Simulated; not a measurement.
LiTaO3 (R3c) from a database of computed structures, relaxed with r2SCAN in a plane-wave code. Space group R3c (No. 161), trigonal; a = 5.137 Å, c = 13.800 Å in the conventional setting, 10.51 Å³ an atom. Around Li lie 6 O at 2.04–2.28 Å; around Ta lie 6 O at 1.91–2.07 Å; around O lie 2 Ta at 1.91–2.07 Å and 2 Li at 2.04–2.28 Å.

The axes x, y and z are those of this cell:
```
CELL_PARAMETERS angstrom
2.56827 1.48279 4.60008
-2.56827 1.48279 4.60008
0.00000 -2.96558 4.60008
ATOMIC_POSITIONS crystal
Li 0.71724 0.71724 0.71724
Li 0.21724 0.21724 0.21724
Ta 0.00029 0.00029 0.00029
Ta 0.50029 0.50029 0.50029
O 0.77509 0.38428 0.13490
O 0.88428 0.27509 0.63490
O 0.63490 0.88428 0.27509
O 0.27509 0.63490 0.88428
O 0.38428 0.13490 0.77509
O 0.13490 0.77509 0.38428
```

Unstrained: PBE gives an indirect gap of 3.916 eV, from k = (0.146, 0.146, 0.177) to Γ; the least direct gap is 3.941 eV at Γ. r2SCAN gives an indirect gap of 4.355 eV, from k = (0.146, 0.146, 0.177) to Γ; the least direct gap is 4.381 eV at Γ. The HSE06 gap is indirect, 5.422 eV (k = (0.146, 0.146, 0.177) to Γ), below the direct gap of 5.447 eV at Γ. Meshes: PBE 6×6×6, r2SCAN 6×6×6, HSE06 4×4×4. Strains are changes of length per length. After each strain the atoms were relaxed again with r2SCAN in this cell and within any symmetry left, so distortions that break it or need a larger cell weren't tested; points keep the names that they have in the unstrained zone. The values are computed, spin-unpolarised, and not measurements.

(1) Apply isotropic -3.0 % on every length. How far does the gap move, against the unstrained cell?

(2) Estimate what isotropic +3.0 % on every length does to the gap.

(3) Estimate what isotropic +2.0 % on every length does to the gap.

(4) Apply isotropic -2.0 % on every length. How far does the gap move, against the unstrained cell?

(5) Estimate what isotropic -1.0 % on every length does to the gap.

(6) Estimate what isotropic +1.0 % on every length does to the gap.

(7) Order the strained cells by their HSE06 gap, smallest first.
A. isotropic +1.0 % on every length
B. isotropic -1.0 % on every length
C. isotropic -3.0 % on every length
D. isotropic -2.0 % on every length
E. isotropic +3.0 % on every length
F. isotropic +2.0 % on every length

## Answers

(1) PBE: the gap goes from 3.916 to 4.220 eV (+0.304 eV); the edges go from (0.146, 0.146, 0.177) → Γ to (0.130, 0.177, 0.177) → (0, 0.401, -0.401). r2SCAN: the gap goes from 4.355 to 4.670 eV (+0.315 eV); the edges go from (0.146, 0.146, 0.177) → Γ to (0.130, 0.177, 0.177) → (0, 0.401, -0.401). HSE06: the gap goes from 5.422 to 5.761 eV (+0.339 eV); the edges go from (0.146, 0.146, 0.177) → Γ to (0.130, 0.177, 0.177) → (0, 0.401, -0.401). The r2SCAN energy rises by 39.8 meV an atom.

(2) PBE: the gap goes from 3.916 to 3.768 eV (-0.148 eV); the edges go from (0.146, 0.146, 0.177) → Γ to Γ → (-0.052, -0.052, 0.010). r2SCAN: the gap goes from 4.355 to 4.194 eV (-0.161 eV); the edges go from (0.146, 0.146, 0.177) → Γ to Γ → (-0.052, -0.052, 0.010). HSE06: the gap goes from 5.422 to 5.244 eV (-0.178 eV); the edges go from (0.146, 0.146, 0.177) → Γ to Γ → (-0.052, -0.052, 0.010). The r2SCAN energy rises by 30.8 meV an atom.

(3) PBE: the gap goes from 3.916 to 3.795 eV (-0.121 eV); the edges go from (0.146, 0.146, 0.177) → Γ to (-0.115, -0.104, -0.104) → Γ. r2SCAN: the gap goes from 4.355 to 4.225 eV (-0.130 eV); the edges go from (0.146, 0.146, 0.177) → Γ to (-0.115, -0.104, -0.104) → Γ. HSE06: the gap goes from 5.422 to 5.279 eV (-0.143 eV); the edges go from (0.146, 0.146, 0.177) → Γ to (-0.115, -0.104, -0.104) → Γ. The r2SCAN energy rises by 14.5 meV an atom.

(4) PBE: the gap goes from 3.916 to 4.134 eV (+0.218 eV); the edges go from (0.146, 0.146, 0.177) → Γ to (0.130, 0.177, 0.177) → (-0.062, -0.062, 0.021). r2SCAN: the gap goes from 4.355 to 4.582 eV (+0.227 eV); the edges go from (0.146, 0.146, 0.177) → Γ to (0.130, 0.177, 0.177) → (-0.062, -0.062, 0.021). HSE06: the gap goes from 5.422 to 5.667 eV (+0.245 eV); the edges go from (0.146, 0.146, 0.177) → Γ to (0.130, 0.177, 0.177) → (-0.062, -0.062, 0.021). The r2SCAN energy rises by 17.2 meV an atom.

(5) PBE: the gap goes from 3.916 to 4.011 eV (+0.095 eV); the edges go from (0.146, 0.146, 0.177) → Γ to (0.135, 0.177, 0.177) → (-0.036, -0.036, 0.010). r2SCAN: the gap goes from 4.355 to 4.455 eV (+0.100 eV); the edges go from (0.146, 0.146, 0.177) → Γ to (0.135, 0.177, 0.177) → (-0.036, -0.036, 0.010). HSE06: the gap goes from 5.422 to 5.529 eV (+0.107 eV); the edges go from (0.146, 0.146, 0.177) → Γ to (0.135, 0.177, 0.177) → (-0.036, -0.036, 0.010). The r2SCAN energy rises by 4.2 meV an atom.

(6) PBE: the gap goes from 3.916 to 3.845 eV (-0.071 eV); the edges go from (0.146, 0.146, 0.177) → Γ to (1/8, 0.146, 0.146) → Γ. r2SCAN: the gap goes from 4.355 to 4.279 eV (-0.076 eV); the edges go from (0.146, 0.146, 0.177) → Γ to (1/8, 0.146, 0.146) → Γ. HSE06: the gap goes from 5.422 to 5.339 eV (-0.083 eV); the edges go from (0.146, 0.146, 0.177) → Γ to (1/8, 0.146, 0.146) → Γ. The r2SCAN energy rises by 3.8 meV an atom.

(7) E (5.24 eV), F (5.28 eV), A (5.34 eV), B (5.53 eV), D (5.67 eV), C (5.76 eV).

No spin-orbit coupling is included; it can move band edges with weight on the heavy atoms by tenths of an eV.

Where an edge lies off the special points, it is a point of the mesh or the k point where a search put PBE's edge or least direct gap, reused for the other functionals, whose own edges may lie a little apart.

Coordinates of k points refer to the reciprocal vectors of the primitive cell of the runs.

The meshes of the hybrids are coarse, so their gaps aren't converged to the digits shown.

Wall times with 10 atoms in the input: PBE single point (7 runs), 5 to 7 s each on 2 threads; r2SCAN single point (7 runs), 11 to 13 s each on 2 threads; HSE06 single point (7 runs), 37 to 68 s each on one NVIDIA H100 GPU, with 2 threads. They ran on 2 threads of AMD EPYC 7R13 (Zen 3), plus one NVIDIA H100 GPU for 7 of the runs. The times give a sense of scale, and aren't a controlled comparison. The hosts were shared, so the times are rough. The program was a development build.
